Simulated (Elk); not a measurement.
BaS in Elk: the effect of functional

The system is BaS.

```
Ba S
1.0
     0.00000    3.19375    3.19375
     3.19375    0.00000    3.19375
     3.19375    3.19375    0.00000
Ba S
1 1
Direct
  0.00000 0.00000 0.00000
  0.50000 0.50000 0.50000
```

Alike in all runs:

```yaml
Program: Elk 11.2.3 (patched build)
Task: band structure
Potentials_or_basis: APW+lo
rgkmax: 8
k_mesh: 7 × 7 × 7
Occupations: fermi-dirac, width 0.05 eV
Spin: no spin polarisation
```

```csv
functional,gap on the mesh (eV)
PBEsol,2.14
LDA,?
TB-mBJ,3.28
```

Q: What does the run with functional LDA give?

A: gap on the mesh 2.07 eV.

Caveats: spin-orbit coupling is left out, which moves the levels of the heavy elements; this is a model potential without an energy functional, so only levels have meaning (some runs).

A k mesh can miss the band edges.

Wall-clock times with 2 atoms in the input: LDA band structure, 9 s; PBEsol band structure, 10 s; TB-mBJ band structure, 64 s. They ran on 4 threads of Arm Neoverse V1. Each time covers all that its run computed. The hosts were shared, so the times are rough.
